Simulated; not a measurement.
# BaAu2 under strain

Method: DFT PBEsol, scalar-relativistic, plane waves, PAW. Settings: 420 eV cutoff, 12×12×12 k-mesh, Gaussian smearing of 0.10 eV, no spin polarisation.

Reference structure (relaxed):

```xyz
3
Lattice="4.7838 0.0000 0.0000 -2.3919 4.1429 0.0000 0.0000 0.0000 4.1089" Properties=species:S:1:pos:R:3 pbc="T T T"
Ba    0.0000    0.0000    0.0000
Au    0.0000    2.7619    2.0544
Au    2.3919    1.3810    2.0544
```

Deformation: all cell vectors scaled alike, the atoms relaxed, all within the symmetry that the strain leaves. Energies are extrapolated to zero smearing. Stress is positive in compression, on the Cartesian axes of the cell above.

Spin–orbit coupling is left out, which can shift energies with elements as heavy as these.

Strains computed: -6.0, -4.0, -2.0, +2.0, +4.0, +6.0 %.

(1) At which strain does the energy stand 86.4 meV/atom over the relaxed crystal with σxx = 11.82, σyy = 11.82, σzz = 6.46 GPa?

Results:

(1) -4.0 %.

Cost: 7 of the runs behind this (PBEsol single point; inputs of 3 atoms) needed 16 to 29 s of wall time each (median 21 s), on one thread of Arm Neoverse V1 or Arm Neoverse V2. The hosts were shared with other jobs. The program was a development build.
